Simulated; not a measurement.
**ScAg2: equal strain of all cell vectors**

An exercise on one series of results from a longer session: the logs are not shown, and one member is left open.

Computed with an electronic-structure code (DFT PBE, scalar-relativistic, plane waves, PAW, unless a step's input says otherwise).

2 further runs of the same task are left out: 2 set aside as unsound or not needed.

**The starting structure**

The structure is tetragonal, space group I4/mmm (No. 139). Conventional cell: a = 3.568 Å, b = 3.568 Å, c = 8.966 Å, α = 90.00°, β = 90.00°, γ = 90.00°. Sc (site symmetry 4/mmm) is surrounded by 10 Ag at 2.93 to 2.99 Å. Ag (site symmetry 4mm) has 5 Sc at 2.93 to 2.99 Å and 5 Ag at 2.94 to 2.98 Å as nearest neighbours.

Coordinates:

```cif
data_structure
_symmetry_space_group_name_H-M 'I4/mmm'
_symmetry_Int_Tables_number 139
_cell_length_a 3.5683
_cell_length_b 3.5683
_cell_length_c 8.9660
_cell_angle_alpha 90.000
_cell_angle_beta 90.000
_cell_angle_gamma 90.000
_cell_volume 114.16
loop_
_atom_site_label
_atom_site_type_symbol
_atom_site_symmetry_multiplicity
_atom_site_Wyckoff_symbol
_atom_site_fract_x
_atom_site_fract_y
_atom_site_fract_z
_atom_site_occupancy
Sc1 Sc 2 a 0.00000 0.00000 0.00000 1
Ag1 Ag 4 e 0.50000 0.50000 0.16621 1
```

It goes back to an entry of the Materials Project, which need not be the stable form.

The unstrained cell comes from an earlier run at this level (6 atoms, E(σ→0) -34635.7144 eV, gap none (metal)).

Set-up of the first run:

The input, input.yaml:

```yaml
crystal:
  lattice:
    - [3.532617412, 0.0, 0.0]
    - [0.0, 3.532617412, 0.0]
    - [0.0, 0.0, 8.876370593]
  atoms:
    - { symbol: Sc, position: [0.0, 0.0, 0.0] }
    - { symbol: Sc, position: [0.5, 0.5, 0.5] }
    - { symbol: Ag, position: [0.5, 0.5, 0.1662110981] }
    - { symbol: Ag, position: [0.0, 0.0, 0.3337889019] }
    - { symbol: Ag, position: [0.0, 0.0, 0.6662110981] }
    - { symbol: Ag, position: [0.5, 0.5, 0.8337889019] }
basis:
  ecutwfc: 420
kpoints:
  mp_grid: { grid: [10, 10, 4] }
hamiltonian:
  xc: pbe
scf:
  occupations: { method: gaussian, width: 0.1 }
output:
  forces: true
  stress: true
  eigenvalues: true
relax:
  adjacent_minimum: "off"
  f_tol: 0.008
  max_steps: 40
```

Launch:

```bash
> dft run input.yaml --threads 1 --pin off --max-ram 1331MiB --backend cpu --events-out ev --progress --plain --runs-dir out
```

Steps of the session up to this table: The cell strained by -1.0 %; At +1.0 %; At -2.0 %; Strain +2.0 %; The cell strained by -3.0 %; At +3.0 %.

One of the session's tables, all rows but one given; the rest of the session is left out.

Lengths are those of the vectors of the cell that was run; stresses in GPa:

| strain (%) | ΔE (meV/atom) | a (Å) | b (Å) | c (Å) |
| --- | --- | --- | --- | --- |
| -3.0 | 48.0 | 3.461 | 3.461 | 8.697 |
| -2.0 | 20.5 | 3.497 | 3.497 | 8.787 |
| -1.0 | ? | ? | ? | ? |
| +0.0 | 0.0 | 3.568 | 3.568 | 8.966 |
| +1.0 | 4.6 | 3.604 | 3.604 | 9.056 |
| +2.0 | 17.6 | 3.640 | 3.640 | 9.145 |
| +3.0 | 37.9 | 3.675 | 3.675 | 9.235 |

Q: Estimate the row for strain (%) = -1.0 from the others.

Worked estimate for «ΔE (meV/atom)». A straight line through the neighbours (-2.0, 20.5) and (0.0, 0.0) gives 20.5 + (0.0 − 20.5) × (-1.0 + 2.0) / (0.0 + 2.0) = 10.2; a parabola fitted to 4 rows on both sides gives 4.9.

**Answer.** ΔE (meV/atom): 4.9; a (Å): 3.533; b (Å): 3.533; c (Å): 8.876. In «ΔE (meV/atom)» the line misses by +5.3 and the parabola by 0.0.

ΔE is over the unstrained cell. Stress in GPa, positive in compression, on the Cartesian axes of the input. 

Caveats from the session: Warnings in the runs' records: stress scf threshold loose.

Wall time of the runs with 6 atoms in the input, where recorded: PBE single point, 12 s; PBE relaxation (6 runs), 71 s to 1.8 min each. They ran on one thread (processor not recorded). The times give a sense of scale, and aren't a controlled comparison. The program was a development build.
